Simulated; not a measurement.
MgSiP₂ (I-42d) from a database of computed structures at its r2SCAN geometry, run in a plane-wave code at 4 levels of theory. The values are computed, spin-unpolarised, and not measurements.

The LDA input:
```yaml
crystal:
  lattice:
    - [-2.8602147036, 2.8602147036, 5.0994615627]
    - [2.8602147036, -2.8602147036, 5.0994615627]
    - [2.8602147036, 2.8602147036, -5.0994615627]
  atoms:
    - { symbol: Mg, position: [0.5, 0.5, 0.0] }
    - { symbol: Mg, position: [0.25, 0.75, 0.5] }
    - { symbol: Si, position: [0.0, 0.0, 0.0] }
    - { symbol: Si, position: [0.75, 0.25, 0.5] }
    - { symbol: P, position: [0.6677052023, 0.125, 0.0427052023] }
    - { symbol: P, position: [0.875, 0.9177052023, 0.5427052023] }
    - { symbol: P, position: [0.375, 0.3322947977, 0.4572947977] }
    - { symbol: P, position: [0.0822947977, 0.625, 0.9572947977] }
kpoints:
  mp_grid: { grid: [6, 6, 6] }
  band_path:
    path:
      - [0.0, 0.0, 0.0]
      - [0.0, 0.0, 0.5]
      - [0.25, 0.25, 0.25]
      - [0.0, 0.5, 0.0]
      - [0.5, 0.5, -0.5]
      - [0.3286481721, 0.6713518279, -0.3286481721]
      - [-0.3286481721, 0.3286481721, 0.3286481721]
      - [-0.1572963441, 0.1572963441, 0.5]
      - [0.5, 0.5, -0.1572963441]
    npoints: 1
hamiltonian:
  xc: lda
scf:
  occupations: { method: fixed }
  n_extra_bands: 6
output:
  forces: true
  stress: true
  eigenvalues: true
```

Main results, then, where recorded, the levels near the gap in eV from the Fermi energy (columns number the bands from 0), one row a point of the path (Γ, X, P, N, M, S, S₀, R, G):
```
Crystal: 8 atoms, lattice volume = 166.871 Å³
Symmetry: 8 space group operations
Space group: I-42d (ITA 122)
```
```
Basis set: ecut = 420 eV, 3297 PW (Γ)
k-points: 30 of 216 (time reversal used)
SCF converged after 6 iterations
Free energy (F): -7927.749304 eV
Fermi energy:    5.117810 eV
--- Forces (eV/Å), atoms counted from 1 ---
  atom   1  Mg      0.00000      0.00000      0.00000
  atom   2  Mg      0.00000      0.00000      0.00000
  atom   3  Si      0.00000      0.00000      0.00000
  atom   4  Si      0.00000      0.00000      0.00000
  atom   5  P       0.00000    -0.01436      0.00000
  atom   6  P     -0.01436      0.00000      0.00000
  atom   7  P       0.01436      0.00000      0.00000
  atom   8  P       0.00000      0.01436      0.00000
--- Stress (GPa, compression-positive) ---
       -2.137495       0.000000       0.000000
        0.000000      -2.137495       0.000000
        0.000000       0.000000      -2.072811
  P = ⅓ Tr σ = -2.1159 GPa (-21.159 kbar)
```
```tsv
band_20	band_21	band_22	band_23	band_24	band_25	band_26
-1.689	-0.284	-0.284	0.000	1.220	2.296	2.710
-0.855	-0.855	-0.366	-0.366	2.222	2.222	3.306
-0.742	-0.742	-0.738	-0.738	2.557	2.557	3.135
-1.353	-1.157	-0.666	-0.522	2.669	3.179	3.291
-1.848	-1.848	-0.561	-0.561	1.849	1.849	1.902
-1.628	-1.262	-0.756	-0.179	1.791	2.812	3.116
-1.628	-1.262	-0.756	-0.179	1.791	2.812	3.116
-0.959	-0.959	-0.504	-0.504	2.448	2.448	3.552
-0.959	-0.959	-0.504	-0.504	2.448	2.448	3.552
```

LDA gives a direct gap of 1.22 eV at Γ.

Question: In the first input these blocks are replaced (the band path and keys that only write files left aside):
```yaml
hamiltonian:
  xc: r2scan
```
What comes out?

Answer:
```
Basis set: ecut = 500 eV, 4195 PW (Γ)
k-points: 30 of 216 (time reversal used)
SCF converged after 6 iterations
Free energy (F): -8171.817502 eV
Fermi energy:    5.153972 eV
--- Forces (eV/Å), atoms counted from 1 ---
  atom   1  Mg      0.00000      0.00000      0.00000
  atom   2  Mg      0.00000      0.00000      0.00000
  atom   3  Si      0.00000      0.00000      0.00000
  atom   4  Si      0.00000      0.00000      0.00000
  atom   5  P       0.00000    -0.00019      0.00000
  atom   6  P     -0.00019      0.00000      0.00000
  atom   7  P       0.00019      0.00000      0.00000
  atom   8  P       0.00000      0.00019      0.00000
--- Stress (GPa, compression-positive) ---
        0.016819       0.000000       0.000000
        0.000000       0.016819       0.000000
        0.000000       0.000000      -0.017887
  P = ⅓ Tr σ = 0.0053 GPa (0.053 kbar)
```
```tsv
band_20	band_21	band_22	band_23	band_24	band_25	band_26
-1.733	-0.290	-0.290	0.000	1.621	2.835	3.515
-0.880	-0.880	-0.381	-0.381	2.736	2.736	3.843
-0.761	-0.761	-0.745	-0.745	3.010	3.010	3.695
-1.353	-1.168	-0.667	-0.521	3.095	3.643	3.694
-1.904	-1.904	-0.583	-0.583	2.276	2.276	2.339
-1.661	-1.266	-0.765	-0.192	2.202	3.246	3.581
-1.661	-1.266	-0.765	-0.192	2.202	3.246	3.581
-0.979	-0.979	-0.500	-0.500	2.929	2.929	4.042
-0.979	-0.979	-0.500	-0.500	2.929	2.929	4.042
```
With r2SCAN the gap is 1.62 eV and direct, at Γ. The mean stress is close to zero (0.01 GPa).

HSE06. Against the first input these blocks differ (the band path and keys that only write files left aside):
```yaml
kpoints:
  mp_grid: { grid: [4, 4, 4] }
hamiltonian:
  xc: hse06
```

```
Basis set: ecut = 420 eV, 3297 PW (Γ)
k-points: 13 of 64 (time reversal used)
Exchange kernel: α = 0.2500, screened, ω = 0.2079 Å⁻¹, Wigner–Seitz truncation, v(0) = 1046.6754 eV·Å³, q-mesh 4×4×4
hybrid outer 1: dexx = +1.558e-2 eV, tail = 3.98e-5 eV
hybrid outer 2: dexx = +7.354e-7 eV, tail = 1.94e-8 eV, Δε = 2.26e-3 eV, ΔF = 8.59e-4 eV/Å
hybrid SCF converged: 2 outer / 11 inner (+3 warm-up)
Free energy (F): -8149.249785 eV
Fermi energy:    4.847350 eV
--- Forces (eV/Å), atoms counted from 1 ---
  atom   1  Mg      0.00000      0.00000      0.00000
  atom   2  Mg      0.00000      0.00000      0.00000
  atom   3  Si      0.00000      0.00000      0.00000
  atom   4  Si      0.00000      0.00000      0.00000
  atom   5  P       0.00000      0.02813      0.00000
  atom   6  P       0.02813      0.00000      0.00000
  atom   7  P     -0.02813      0.00000      0.00000
  atom   8  P       0.00000    -0.02813      0.00000
--- Stress (GPa, compression-positive) ---
       -0.242214       0.000000       0.000000
        0.000000      -0.242214       0.000000
        0.000000       0.000000      -0.251030
  P = ⅓ Tr σ = -0.2452 GPa (-2.452 kbar)
```
```tsv
band_20	band_21	band_22	band_23	band_24	band_25	band_26
-1.853	-0.303	-0.303	0.000	2.002	3.224	3.826
-0.941	-0.941	-0.417	-0.417	3.150	3.150	4.297
-0.814	-0.814	-0.805	-0.805	3.469	3.469	4.124
-1.448	-1.242	-0.710	-0.557	3.577	4.141	4.237
-1.988	-1.988	-0.643	-0.643	2.661	2.661	2.776
-1.769	-1.366	-0.803	-0.221	2.629	3.708	4.099
-1.769	-1.366	-0.803	-0.221	2.629	3.708	4.099
-1.040	-1.040	-0.547	-0.547	3.365	3.365	4.540
-1.040	-1.040	-0.547	-0.547	3.365	3.365	4.540
```

With HSE06 the gap is 2.00 eV and direct, at Γ. The mean stress, -0.2 GPa, is small, and the program warns that its thresholds are loose for a hybrid's stress.

PBE0. Against the first input these blocks differ (the band path and keys that only write files left aside):
```yaml
kpoints:
  mp_grid: { grid: [4, 4, 4] }
hamiltonian:
  xc: pbe0
```

```
Basis set: ecut = 420 eV, 3297 PW (Γ)
k-points: 13 of 64 (time reversal used)
Exchange kernel: α = 0.2500, full range, Wigner–Seitz truncation, v(0) = 16791.6317 eV·Å³, q-mesh 4×4×4
hybrid outer 1: dexx = +2.640e-2 eV, tail = 6.54e-5 eV
hybrid outer 2: dexx = +4.145e-6 eV, tail = 2.96e-8 eV, Δε = 2.78e-3 eV, ΔF = 1.29e-3 eV/Å
hybrid SCF converged: 2 outer / 13 inner (+3 warm-up)
Free energy (F): -8150.632626 eV
Fermi energy:    4.498934 eV
--- Forces (eV/Å), atoms counted from 1 ---
  atom   1  Mg      0.00000      0.00000      0.00000
  atom   2  Mg      0.00000      0.00000      0.00000
  atom   3  Si      0.00000      0.00000      0.00000
  atom   4  Si      0.00000      0.00000      0.00000
  atom   5  P       0.00000      0.03595      0.00000
  atom   6  P       0.03595      0.00000      0.00000
  atom   7  P     -0.03595      0.00000      0.00000
  atom   8  P       0.00000    -0.03595      0.00000
--- Stress (GPa, compression-positive) ---
       -0.362253       0.000000       0.000000
        0.000000      -0.362253       0.000000
        0.000000       0.000000      -0.371222
  P = ⅓ Tr σ = -0.3652 GPa (-3.652 kbar)
```
```tsv
band_20	band_21	band_22	band_23	band_24	band_25	band_26
-1.891	-0.309	-0.309	0.000	2.671	3.911	4.494
-0.960	-0.960	-0.430	-0.430	3.828	3.828	4.992
-0.834	-0.834	-0.826	-0.826	4.155	4.155	4.815
-1.475	-1.269	-0.726	-0.581	4.270	4.840	4.940
-2.021	-2.021	-0.661	-0.661	3.333	3.333	3.456
-1.802	-1.402	-0.820	-0.228	3.301	4.400	4.802
-1.802	-1.402	-0.820	-0.228	3.301	4.400	4.802
-1.060	-1.060	-0.560	-0.560	4.046	4.046	5.240
-1.060	-1.060	-0.560	-0.560	4.046	4.046	5.240
```

PBE0 gives a direct gap of 2.67 eV at Γ. The mean stress, -0.4 GPa, is small, and the program warns that its thresholds are loose for a hybrid's stress.

Small level splittings and stresses of the hybrids carry the error of their coarser meshes.

Totals of different functionals can't be compared.

The meshes of the hybrids are coarse, so their gaps aren't converged to the digits shown.

Wall times with 8 atoms in the input: LDA single point, 6.8 s on 2 threads; PBE band structure, 13 s on 2 threads; r2SCAN single point, 14 s on 2 threads; PBE relaxation, 20 s on 2 threads; r2SCAN relaxation, 33 s on 2 threads; PBE0 single point, 49 s on one NVIDIA H100 GPU, with 2 threads; HSE06 single point, 51 s on one NVIDIA H100 GPU, with 2 threads. They ran on 2 threads of AMD EPYC 7R13 (Zen 3), plus one NVIDIA H100 GPU for 2 of the runs. The times give a sense of scale, and aren't a controlled comparison. The hosts were shared, so the times are rough. The program was a development build.
